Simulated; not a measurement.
# TiO2 (P4_2/mnm): a series of runs

The runs below take TiO2 through relaxation of cell and atoms, with RPBE+D3(BJ), revPBE+D4, BLYP+D3(BJ), LDA, PBEsol.

Program: an electronic-structure code. These are calculated values, not measurements. Logs are shortened: lines on timing, memory, paths and dates and some standing lists are left out, and cuts for length are marked.

## Step 1: The structure

The structure is tetragonal, space group P4_2/mnm (No. 136). The conventional cell has a = 4.600 Å, b = 4.600 Å, c = 2.959 Å, α = 90.00°, β = 90.00°, γ = 90.00°. Ti (site symmetry mmm) is surrounded by 6 O at 1.95 to 1.98 Å. O (site symmetry m2m) is surrounded by 3 Ti at 1.95 to 1.98 Å.

The cell is a database's computed one.

## Step 2: Relaxation of cell and atoms, RPBE+D3(BJ)

The input, input.yaml:

```yaml
crystal:
  lattice:
    - [4.5998373239, 0.0, 0.0]
    - [0.0, 4.5998373239, 0.0]
    - [0.0, 0.0, 2.95921356]
  atoms:
    - { symbol: Ti, position: [0.0, 0.0, 0.5] }
    - { symbol: Ti, position: [0.5, 0.5, 0.0] }
    - { symbol: O, position: [0.30432132, 0.30432132, 0.5] }
    - { symbol: O, position: [0.19567868, 0.80432132, 0.0] }
    - { symbol: O, position: [0.80432132, 0.19567868, 0.0] }
    - { symbol: O, position: [0.69567868, 0.69567868, 0.5] }
hamiltonian:
  xc: rpbe
  pseudopotentials: { kind: paw }
  dispersion: d3bj
kpoints:
  mp_grid: { grid: [6, 6, 9] }
scf:
  occupations: { method: fermi_dirac, width: 0.05 }
output:
  forces: true
  stress: true
relax:
  f_tol: 0.01
  max_steps: 40
  cell: { stress_tol: 0.05 }
```

Potentials or basis: built-in PAW.

Run with:

```console
$ dft run input.yaml --threads 2 --pin off --max-ram 5632MiB --backend cpu --events-out ev --progress --plain --runs-dir out
```

Log:

```text
Warning: RAYON_NUM_THREADS=2 ignored (pool sized by the plan → 2); use --threads N
Engine: dft, x86_64-unknown-linux-gnu
Pseudopotentials: kind: paw
Pseudopotential: Ti, paw, valence charge 12, recommended cutoff 420 eV (normal), Ti.paw
Pseudopotential: O, paw, valence charge 6, recommended cutoff 420 eV (normal), O.paw
Functional definition: RPBE
  parameter kappa = 0.804
  parameter beta = 0.06672455060314922
  exchange = rpbe_x(kappa = kappa, mu = beta*pi^2/3)
  correlation = pbe_c(beta = beta)
Crystal: 6 atoms, lattice volume = 62.613 Å³
Basis set: ecut = 420 eV, 1217 PW (Γ), exchange–correlation on 64×64×40 points (8 copies of the dense FFT grid, shifted against one another)
Bands: 30, of which v1, the nominal top of the filled ones, is band 24 counted from 1 (23 counted from 0)
Symmetry: 16 space group operations
Space group: P42/mnm (ITA 136), of the structure as read, at distance tolerance 4.0e-5 Å
k-points: 50 of 324
Non-local potential: Ti, projectors of the file, l = 0: 3, l = 1: 2, l = 2: 3, l = 3: 1
Non-local potential: O, projectors of the file, l = 0: 2, l = 1: 2, l = 2: 1
PAW form: soft (Blöchl's): semilocal exchange-correlation on the pseudo side does not see the compensation charge
PAW frozen core: Ti, regenerated for the run's functional, and the local potential with it (the file was generated under x = pbe(κ = 0.804, μ = 0.2195149727645171), c = pbe(β = 0.06672455060314922))
PAW frozen core: O, regenerated for the run's functional, and the local potential with it (the file was generated under x = pbe(κ = 0.804, μ = 0.2195149727645171), c = pbe(β = 0.06672455060314922))
PAW one-centre angular grid: Ti, 590 points (default); XC on 64 Gauss nodes
PAW one-centre angular grid: O, 110 points (default); XC on 64 Gauss nodes
Initial density: superposition of atomic densities (neutral atoms: chi_scale 0, normalization atom), corrected by the library's trained network
Initial wavefunctions: pseudopotential atomic-orbital guess
Functional: x = rpbe, c = pbe(β = 0.06672455060314922)
SCF iter   1: F=—  HF=-7298.854657 eV  |F-HF|=—  |Δ(HF+E_count)|=         —  Δρ=4.02e-3  dr2=7.53e-3  ethr=1.77e-3  ⟨swp⟩=5.1  Hψ=6007  notcnv=0
preconditioner: auto → Resta (q_TF=auto, 2.610 Å⁻¹)  ε∞=8.9  [insulator: Δε(μ)=1.921 eV  Ē_g=9.462 eV  σ=0.050 eV  W_gap=1.00  n_scr=18 (ndim 8)  ℏωp=26.5 eV  f_vac=0.019  D(μ)=0.00/eV (n_scr^D=0)  ε∞_Penn≈8.9]
SCF iter   2: F=—  HF=-7298.855224 eV  |F-HF|=—  |Δ(HF+E_count)|=   5.67e-4  Δρ=2.31e-3  dr2=1.87e-3  ethr=1.57e-5  ⟨swp⟩=2.6  Hψ=2492  notcnv=0
SCF iter   3: F=—  HF=-7298.855736 eV  |F-HF|=—  |Δ(HF+E_count)|=   5.12e-4  Δρ=1.26e-3  dr2=8.90e-4  ethr=3.89e-6  ⟨swp⟩=2.1  Hψ=1988  notcnv=0  defer=2
SCF iter   4: F=—  HF=-7298.855988 eV  |F-HF|=—  |Δ(HF+E_count)|=   2.52e-4  Δρ=2.43e-4  dr2=4.77e-5  ethr=1.85e-6  ⟨swp⟩=2.0  Hψ=2053  notcnv=0
SCF iter   5: F=—  HF=-7298.855999 eV  |F-HF|=—  |Δ(HF+E_count)|=   1.13e-5  Δρ=9.04e-5  dr2=5.59e-6  ethr=9.93e-8  ⟨swp⟩=2.0  Hψ=2244  notcnv=0
SCF iter   6: F=—  HF=-7298.856008 eV  |F-HF|=—  |Δ(HF+E_count)|=   8.89e-6  Δρ=2.00e-5  dr2=2.79e-7  ethr=1.16e-8  ⟨swp⟩=2.0  Hψ=2246  notcnv=0
SCF iter   7: F=-7298.856009 eV  HF=-7298.856009 eV  |F-HF|=2.67e-8  |Δ(HF+E_count)|=   5.32e-7  Δρ=5.48e-6  dr2=1.60e-8  ethr=2.08e-10  ⟨swp⟩=4.1  Hψ=4906  notcnv=0
SCF 1 converged in 7 iterations: F = -7298.856009 eV  dr2 = 1.60e-8
relax step   1: F+E_penalty+E_count = -7298.85600889 eV  Δ(F+E_penalty+E_count) = +0.000e0 eV  max|allowed force component| = 2.873e-2 eV/Å  Δτ_max = 0.0000 Å  P = -10.045 GPa  Ω = 62.613 Å³  (7 SCF iters, dr2 threshold 1.00e-7 eV, accepted)
Crystal: 6 atoms, lattice volume = 60.695 Å³
Basis set: ecut = 420 eV, 1169 PW (Γ), exchange–correlation on 64×64×40 points (8 copies of the dense FFT grid, shifted against one another)
Initial density: handed on by an earlier stage of this run
Initial wavefunctions: those handed on with the density
iter 1 solved again at ethr=3.45e-5 eV; its pass at ethr=3.10e-3 eV (dr2=1.66e-2 eV) is discarded
SCF iter   1: F=—  HF=-7298.948535 eV  |F-HF|=—  |Δ(HF+E_count)|=         —  Δρ=5.94e-3  dr2=1.78e-2  ethr=3.45e-5  ⟨swp⟩=1.0  Hψ=8118  notcnv=0
preconditioner: auto → Resta (q_TF=auto, 2.624 Å⁻¹)  ε∞=8.8  [insulator: Δε(μ)=1.990 eV  Ē_g=9.675 eV  σ=0.050 eV  W_gap=1.00  n_scr=18 (ndim 8)  ℏωp=27.0 eV  f_vac=0.011  D(μ)=0.00/eV (n_scr^D=0)  ε∞_Penn≈8.8]
SCF iter   2: F=—  HF=-7298.945485 eV  |F-HF|=—  |Δ(HF+E_count)|=   3.05e-3  Δρ=2.68e-3  dr2=4.79e-3  ethr=3.45e-5  ⟨swp⟩=2.0  Hψ=2594  notcnv=0
SCF iter   3: F=—  HF=-7298.944953 eV  |F-HF|=—  |Δ(HF+E_count)|=   5.33e-4  Δρ=1.15e-3  dr2=9.88e-4  ethr=9.98e-6  ⟨swp⟩=2.0  Hψ=2377  notcnv=0
[... 57 lines left out ...]
basis re-selected at this cell: Δ(F+E_penalty+E_count) = +8.949e-3 eV, ΔP = -0.285 GPa vs the last step (what re-selecting the basis moved, of the pressure what is left beyond the Pulay correction that the steps carried, after the strain that the cell walked since its last selection, with what the two solves' SCF thresholds leave and, on support functions, any second-order correction that the steps lacked; it is no measure of the basis error at this ecutwfc). This SCF's stress stands 3.03e-1 GPa from its target on what of the cell is left free (relax.cell.stress_tol is 5.00e-2 GPa) and its largest allowed force component is 9.92e-5 eV/Å (relax.f_tol is 1.00e-2 eV/Å): not within both, so this SCF does not close the relaxation
Crystal: 6 atoms, lattice volume = 59.739 Å³
iter 1 solved again at ethr=7.42e-8 eV; its pass at ethr=3.10e-3 eV (dr2=3.56e-5 eV) is discarded
SCF iter   1: F=—  HF=-7298.951450 eV  |F-HF|=—  |Δ(HF+E_count)|=         —  Δρ=2.55e-4  dr2=3.25e-5  ethr=7.42e-8  ⟨swp⟩=2.0  Hψ=7972  notcnv=0
preconditioner: auto → Resta (q_TF=auto, 2.631 Å⁻¹)  ε∞=8.8  [insulator: Δε(μ)=1.952 eV  Ē_g=9.733 eV  σ=0.050 eV  W_gap=1.00  n_scr=18 (ndim 8)  ℏωp=27.2 eV  f_vac=0.014  D(μ)=0.00/eV (n_scr^D=0)  ε∞_Penn≈8.8]
SCF iter   2: F=—  HF=-7298.951354 eV  |F-HF|=—  |Δ(HF+E_count)|=   9.61e-5  Δρ=1.14e-4  dr2=7.86e-6  ethr=6.78e-8  ⟨swp⟩=2.0  Hψ=2300  notcnv=0
SCF iter   3: F=—  HF=-7298.951353 eV  |F-HF|=—  |Δ(HF+E_count)|=   8.89e-7  Δρ=5.02e-5  dr2=1.63e-6  ethr=1.64e-8  ⟨swp⟩=2.1  Hψ=1900  notcnv=0
SCF iter   4: F=—  HF=-7298.951353 eV  |F-HF|=—  |Δ(HF+E_count)|=   1.95e-7  Δρ=1.75e-5  dr2=2.31e-7  ethr=3.39e-9  ⟨swp⟩=2.7  Hψ=2371  notcnv=0
SCF iter   5: F=-7298.951353 eV  HF=-7298.951353 eV  |F-HF|=1.45e-8  |Δ(HF+E_count)|=   1.53e-7  Δρ=3.70e-6  dr2=1.07e-8  ethr=4.77e-10  ⟨swp⟩=4.0  Hψ=4656  notcnv=0
SCF 8 converged in 5 iterations: F = -7298.951353 eV  dr2 = 1.07e-8
relax step   8: F+E_penalty+E_count = -7298.95135301 eV  Δ(F+E_penalty+E_count) = -3.643e-4 eV  max|allowed force component| = 4.176e-5 eV/Å  Δτ_max = 0.0001 Å  P = -0.001 GPa  Ω = 59.739 Å³  energy of the carried Pulay correction = +2.984e-4 eV  (5 SCF iters, dr2 threshold 2.29e-7 eV, accepted)
iter 1 solved again at ethr=1.00e-8 eV; its pass at ethr=3.10e-3 eV (dr2=4.80e-6 eV) is discarded
SCF iter   1: F=—  HF=-7298.951211 eV  |F-HF|=—  |Δ(HF+E_count)|=         —  Δρ=9.90e-6  dr2=1.81e-8  ethr=1.00e-8  ⟨swp⟩=3.1  Hψ=10075  notcnv=0
preconditioner: auto → Resta (q_TF=auto, 2.631 Å⁻¹)  ε∞=8.8  [insulator: Δε(μ)=1.950 eV  Ē_g=9.732 eV  σ=0.050 eV  W_gap=1.00  n_scr=18 (ndim 8)  ℏωp=27.2 eV  f_vac=0.015  D(μ)=0.00/eV (n_scr^D=0)  ε∞_Penn≈8.8]
SCF iter   2: F=—  HF=-7298.951122 eV  |F-HF|=—  |Δ(HF+E_count)|=   8.88e-5  Δρ=5.15e-6  dr2=8.05e-9  ethr=3.77e-11  ⟨swp⟩=2.4  Hψ=2738  notcnv=0
SCF iter   3: F=—  HF=-7298.951122 eV  |F-HF|=—  |Δ(HF+E_count)|=   1.35e-8  Δρ=2.42e-6  dr2=3.68e-9  ethr=1.68e-11  ⟨swp⟩=2.0  Hψ=2220  notcnv=0
SCF iter   4: F=—  HF=-7298.951122 eV  |F-HF|=—  |Δ(HF+E_count)|=   2.23e-9  Δρ=1.38e-6  dr2=8.65e-10  ethr=7.67e-12  ⟨swp⟩=2.1  Hψ=2225  notcnv=0
SCF iter   5: F=—  HF=-7298.951122 eV  |F-HF|=—  |Δ(HF+E_count)|=  4.22e-10  Δρ=7.47e-7  dr2=1.97e-10  ethr=1.80e-12  ⟨swp⟩=2.0  Hψ=2266  notcnv=0
SCF iter   6: F=-7298.951122 eV  HF=-7298.951122 eV  |F-HF|=6.37e-12  |Δ(HF+E_count)|=  2.06e-10  Δρ=1.02e-7  dr2=3.28e-12  ethr=1.00e-12  ⟨swp⟩=2.8  Hψ=5413  notcnv=0
SCF 9 converged in 6 iterations: F = -7298.951122 eV  dr2 = 3.28e-12
relax step   9: F+E_penalty+E_count = -7298.95112191 eV  Δ(F+E_penalty+E_count) = +2.311e-4 eV  max|allowed force component| = 2.823e-5 eV/Å  Δτ_max = 0.0000 Å  P = -0.006 GPa  Ω = 59.739 Å³  stress off target by 6.95e-3 GPa  SCF on the basis re-selected at this cell (its energy is not comparable with the rows above)  (6 SCF iters)
basis re-selected at this cell: Δ(F+E_penalty+E_count) = +2.311e-4 eV, ΔP = -0.005 GPa vs the last step (what re-selecting the basis moved, of the pressure what is left beyond the Pulay correction that the steps carried, after the strain that the cell walked since its last selection, with what the two solves' SCF thresholds leave and, on support functions, any second-order correction that the steps lacked; it is no measure of the basis error at this ecutwfc). This SCF's stress stands 6.95e-3 GPa from its target on what of the cell is left free (relax.cell.stress_tol is 5.00e-2 GPa) and its largest allowed force component is 2.82e-5 eV/Å (relax.f_tol is 1.00e-2 eV/Å): within both
SCF converged after 6 iterations
Free energy (F): -7298.951122 eV
Harris-Foulkes:  -7298.951122 eV  (|F-HF|=6.37e-12)
Internal energy: -7298.951122 eV  (E = F + TS)
E sigma→0 (E₀):  -7298.951122 eV
Fermi energy:    10.951626 eV
--- Per-component energies (eV) ---
  E_band       = -355.168478
  E_kinetic    = 1256.471598
  E_local      = -2999.567270  (includes V_loc(G=0)·N_el)
  E_nonlocal   = 191.309508
  E_hartree    = 1149.054318
  E_xc         = -496.684898
  E_vxc        = -627.628810  (∫ρ·V_xc dr)
  E_paw        = -2736.914055  (= ΣΔE_a)
  E_vpaw       = -473.872323  (= ΣTr[D̂ρ^β])
  E_aug_tail   = 0.010208  (compensation charges beyond the density's cutoff)
  E_ewald      = -3656.010261
  E_disp       = -6.432127  (pairwise vdW)
  E_core_change = -0.188145  (= ΣΔE_core)
  E_smearing   = -0.000000  (= −TS)
  E_closure    = -0.000000  (closes the sum)
  Σ components = -7298.951122   (vs F -7298.951122, Δ=0.00e0)
--- Forces (eV/Å), atoms counted from 1 ---
  atom   1  Ti     0.00000000     0.00000000     0.00000000
  atom   2  Ti     0.00000000     0.00000000     0.00000000
  atom   3  O      0.00002823     0.00002823     0.00000000
  atom   4  O     -0.00002823     0.00002823     0.00000000
  atom   5  O      0.00002823    -0.00002823     0.00000000
  atom   6  O     -0.00002823    -0.00002823     0.00000000
  max |Σ_I F_I| component: 4.34e-19 eV/Å
--- Stress (GPa, compression-positive) ---
       -0.006947       0.000000       0.000000
        0.000000      -0.006947       0.000000
        0.000000       0.000000      -0.003320
  P = ⅓ Tr σ = -0.0057 GPa (-0.057 kbar)
--- Relaxed structure (7 steps of the walk, 7 accepted, 2 SCFs on fresh bases) ---
  F+E_penalty+E_count = -7298.95112191 eV   max|allowed force component| = 2.823e-5 eV/Å   (the final SCF, on the basis selected at the relaxed cell)
  cell:  # Å, volume = 59.7388 Å³
    - [4.51340302844855, 9.063360357045715e-34, 0.0]
    - [9.063360357045715e-34, 4.51340302844855, 0.0]
    - [0.0, 0.0, 2.9325667209758266]
  atoms:
    - { symbol: Ti, position: [4.2844196113311284e-20, 3.486461804063152e-20, 0.5] }
    - { symbol: Ti, position: [0.5, 0.5, 0.0] }
    - { symbol: O, position: [0.3027504625580628, 0.3027504625580628, 0.5] }
    - { symbol: O, position: [0.19724953744193724, 0.8027504625580628, 0.0] }
    - { symbol: O, position: [0.8027504625580628, 0.19724953744193724, 0.0] }
    - { symbol: O, position: [0.6972495374419372, 0.6972495374419372, 0.5] }
```

Wall time 70 s (2 threads of Intel Xeon at 2.50GHz (Skylake/Cascade Lake), shared host); peak memory 0.42 GiB.

What came out:

- Free energy: -7298.9511 eV
- Relaxed volume: 9.96 Å³/atom
- Relaxed cell: a = 4.513 Å, b = 4.513 Å, c = 2.933 Å, α = 90.00°, β = 90.00°, γ = 90.00°
- Space group after relaxing (to 0.05 Å): P4_2/mnm (No. 136)
- Energy gained by relaxing: 15.9 meV/atom
- Ionic steps: 9
- Pressure after relaxing: 0.0 GPa
- Band gap on the k mesh: 1.95 eV

The path:
```csv
step,energy change (eV),largest force (eV/Å),volume (Å³)
1,0.0000,0.0406,62.61
2,-0.0890,0.0974,60.69
3,-0.1037,0.0618,59.75
4,-0.1038,0.0195,59.79
5,-0.1039,0.0006,59.81
6,-0.1039,0.0002,59.81
7,-0.0950,0.0001,59.81
8,-0.0953,0.0001,59.74
9,-0.0951,0.0000,59.74
```

Final structure:
```cif
data_structure
_symmetry_space_group_name_H-M 'P 1'
_symmetry_Int_Tables_number 1
_cell_length_a 4.5134
_cell_length_b 4.5134
_cell_length_c 2.9326
_cell_angle_alpha 90.000
_cell_angle_beta 90.000
_cell_angle_gamma 90.000
_cell_volume 59.74
loop_
_atom_site_label
_atom_site_type_symbol
_atom_site_fract_x
_atom_site_fract_y
_atom_site_fract_z
_atom_site_occupancy
Ti1 Ti 0.00000 0.00000 0.50000 1
Ti2 Ti 0.50000 0.50000 0.00000 1
O1 O 0.30275 0.30275 0.50000 1
O2 O 0.19725 0.80275 0.00000 1
O3 O 0.80275 0.19725 0.00000 1
O4 O 0.69725 0.69725 0.50000 1
```

Caveat: odd divisions of the mesh miss points on the zone boundary, where band edges often lie, so the gap on the mesh can be too wide; the plane-wave basis is chosen anew once the cell has moved, so the energies of steps on either side of that aren't comparable; the pressure holds a Pulay correction of +0.7 GPa for the finite cutoff; the PAW data sets come from PBE, with cores solved anew for the run's functional, which leaves a small shift of forces and pressure. A k mesh can miss the band edges.

## Step 3: Relaxation of cell and atoms, revPBE+D4

Edit input.yaml of step 2 so:

```diff
@@ -13,5 +13,5 @@
 hamiltonian:
-  xc: rpbe
+  xc: revpbe
   pseudopotentials: { kind: paw }
-  dispersion: d3bj
+  dispersion: d4
 kpoints:
@@ -23,2 +23,6 @@
   stress: true
+  write_density: true
+  write_potential: true
+  elf: true
+  volumetric_format: npy
 relax:
```

Potentials or basis: built-in PAW.

Run with:

```console
$ dft run input.yaml --threads 2 --pin off --max-ram 5632MiB --backend cpu --events-out ev --progress --plain --runs-dir out
```

It took 29 s on 2 threads of Intel Xeon at 2.50GHz (Skylake/Cascade Lake), shared host; peak memory 0.42 GiB.

Results (log left out):

```
Free energy                            : -7290.9223 eV
Relaxed volume                         : 10.38 Å³/atom
Relaxed cell                           : a = 4.591 Å, b = 4.591 Å, c = 2.953 Å, α = 90.00°, β = 90.00°, γ = 90.00°
Space group after relaxing (to 0.05 Å) : P4_2/mnm (No. 136)
Energy gained by relaxing              : 0.2 meV/atom
Ionic steps                            : 4
Pressure after relaxing                : 0.0 GPa
Largest force after relaxing           : 0.005 eV/Å
Band gap on the k mesh                 : 1.90 eV, direct
```

Forces on the atoms (eV/Å):
```
Ti   0.000  0.000  0.000
Ti   0.000  0.000  0.000
O   -0.004 -0.004  0.000
O    0.004 -0.004  0.000
O   -0.004  0.004  0.000
O    0.004  0.004  0.000
```

The path:
```tsv
step	energy change (eV)	largest force (eV/Å)	volume (Å³)
1	0.0000	0.0092	62.61
2	-0.0023	0.0041	62.37
3	-0.0029	0.0049	62.26
4	-0.0014	0.0050	62.26
```

Final structure:
```
CELL_PARAMETERS angstrom
4.59135 0.00000 0.00000
0.00000 4.59135 0.00000
0.00000 0.00000 2.95330
ATOMIC_POSITIONS crystal
Ti 0.00000 0.00000 0.50000
Ti 0.50000 0.50000 0.00000
O 0.30423 0.30423 0.50000
O 0.19577 0.80423 0.00000
O 0.80423 0.19577 0.00000
O 0.69577 0.69577 0.50000
```

Levels at points of the mesh, in eV from the valence-band top:
```tsv
k point	band 21	band 22	band 23	band 24	band 25	band 26	band 27	band 28
(0.00, 0.00, 0.00)	-0.70	-0.45	-0.45	0.00	1.90	2.20	2.44	2.53
(0.00, -0.50, 0.00)	-1.64	-1.64	-0.74	-0.74	2.58	2.58	3.06	3.06
(-0.50, -0.50, 0.00)	-1.30	-1.30	-1.07	-1.07	1.94	1.94	2.56	2.56
```

Caveat: odd divisions of the mesh miss points on the zone boundary, where band edges often lie, so the gap on the mesh can be too wide; the plane-wave basis is chosen anew once the cell has moved, so the energies of steps on either side of that aren't comparable; the pressure holds a Pulay correction of +0.7 GPa for the finite cutoff; the PAW data sets come from PBE, with cores solved anew for the run's functional, which leaves a small shift of forces and pressure.

## Step 4: Relaxation of cell and atoms, BLYP+D3(BJ)

Edit input.yaml of step 3 so:

```diff
@@ -13,5 +13,5 @@
 hamiltonian:
-  xc: revpbe
+  xc: blyp
   pseudopotentials: { kind: paw }
-  dispersion: d4
+  dispersion: d3bj
 kpoints:
```

Run with:

```console
$ dft run input.yaml --threads 2 --pin off --max-ram 5632MiB --backend cpu --events-out ev --progress --plain --runs-dir out
```

Wall time 53 s (2 threads of Intel Xeon at 2.50GHz (Skylake/Cascade Lake), shared host); peak memory 0.43 GiB.

Results (log left out):

```yaml
Free_energy: -7301.4047 eV
Relaxed_volume: 10.48 Å³/atom
Relaxed_cell: a = 4.606 Å, b = 4.606 Å, c = 2.964 Å, α = 90.00°, β = 90.00°, γ = 90.00°
Space_group_after_relaxing_to_0.05_Å: P4_2/mnm (No. 136)
Energy_gained_by_relaxing: 0.3 meV/atom
Ionic_steps: 7
Pressure_after_relaxing: 0.0 GPa
Band_gap_on_the_k_mesh: 1.83 eV, direct
```

The path:
```csv
step,energy change (eV),largest force (eV/Å),volume (Å³)
1,0.0000,0.0800,62.61
2,-0.0001,0.0291,62.82
3,0.0002,0.0148,62.90
4,0.0000,0.0015,62.88
5,-0.0015,0.0015,62.88
6,-0.0015,0.0002,62.89
7,-0.0016,0.0002,62.89
```

Final structure:
```
CELL_PARAMETERS angstrom
4.60626 0.00000 0.00000
0.00000 4.60626 0.00000
0.00000 0.00000 2.96405
ATOMIC_POSITIONS crystal
Ti 0.00000 0.00000 0.50000
Ti 0.50000 0.50000 0.00000
O 0.30388 0.30388 0.50000
O 0.19612 0.80388 0.00000
O 0.80388 0.19612 0.00000
O 0.69612 0.69612 0.50000
```

Levels at points of the mesh, in eV from the valence-band top:
```tsv
k point	band 21	band 22	band 23	band 24	band 25	band 26	band 27	band 28
(0.00, 0.00, 0.00)	-0.71	-0.46	-0.46	0.00	1.83	2.11	2.34	2.45
(0.00, -0.50, 0.00)	-1.64	-1.64	-0.72	-0.72	2.48	2.48	2.97	2.97
(-0.50, -0.50, 0.00)	-1.30	-1.30	-1.08	-1.08	1.87	1.87	2.47	2.47
```

Caveat: odd divisions of the mesh miss points on the zone boundary, where band edges often lie, so the gap on the mesh can be too wide; the plane-wave basis is chosen anew once the cell has moved, so the energies of steps on either side of that aren't comparable; the pressure holds a Pulay correction of +0.9 GPa for the finite cutoff; the PAW data sets come from PBE, with cores solved anew for the run's functional, which leaves a small shift of forces and pressure. A k mesh can miss the band edges.

(Part 1 of 2 ends here.)
